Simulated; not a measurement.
## Quadrupolar parameters in Ti8C5

The cell is a computed structure from the Materials Project (it need not be an observed phase) whose atoms were relaxed with PBE, the cell held.

```cif
data_Ti8C5
_symmetry_space_group_name_H-M 'R-3m:H'
_symmetry_Int_Tables_number 166
_cell_length_a 6.1284
_cell_length_b 6.1284
_cell_length_c 14.8397
_cell_angle_alpha 90.000
_cell_angle_beta 90.000
_cell_angle_gamma 120.000
loop_
_atom_site_label
_atom_site_type_symbol
_atom_site_symmetry_multiplicity
_atom_site_Wyckoff_symbol
_atom_site_fract_x
_atom_site_fract_y
_atom_site_fract_z
Ti1 Ti 18 h 0.8287 0.1713 0.4210
Ti7 Ti 6 c 0.0000 0.0000 0.2445
C9 C 9 d 0.8333 0.6667 0.1667
C12 C 3 b 0.0000 0.0000 0.5000
C13 C 3 a 0.0000 0.0000 0.0000
```

One atom of each set is listed; the run and its k-mesh use a cell of 13 atoms with edges of 6.08, 6.08, 6.08 Å.

All values are calculated (DFT, PBE, plane waves and PAW (field gradients read without the response of the frozen cores, which leaves them typically 4 to 6 % off), scalar-relativistic, 420 eV cutoff, Γ-centred 7×7×7 k-points, Fermi–Dirac smearing 0.05 eV), not measured.

V_zz is the principal component of the electric field gradient with the largest magnitude, η = (V_xx − V_yy)/V_zz and C_Q = eQV_zz/h.

⁴⁹Ti: I = 7/2, Q = 247.0 mb. Nuclear quadrupole moments: year-2017 set (Pyykkö).

Question: Give the quadrupolar parameters of the distinct sites.

Answer: 

```tsv
site	atoms	first shell	V_xx, V_yy, V_zz (10²¹ V/m²)	η	C_Q (MHz)
Ti1	6	4 C at 2.10–2.16 Å	1.64, 2.60, -4.24	0.23	-25.3
Ti7	2	3 C at 2.11 Å	-0.48, -0.48, 0.97	0.00	5.77
C9	3	6 Ti at 2.10–2.11 Å	-0.13, -0.21, 0.34	0.23	–
C12	1	6 Ti at 2.16 Å	-0.40, -0.40, 0.79	0.00	–
C13	1	6 Ti at 2.16 Å	0.22, 0.22, -0.44	0.00	–
```

An axis of threefold or higher order runs through Ti7, C12 and C13, so V_zz lies along it and η is zero.

C has no stable isotope with a ground-state quadrupole moment in the table, so no C_Q is given.

The run finds no gap above 0.1 eV (a metal, or nearly one), so the gradients can move by 10 % or more with the k-mesh.

The relaxation (3 steps) took 46 s of wall time (46 s of CPU time) and 0.77 GiB at its peak, on 1 thread of AMD EPYC 9R14 (Zen 4) (x86_64; 16 cores open to the job, memory cap 3.0 GiB, no GPU), a shared host with a load of 0.2 a core.
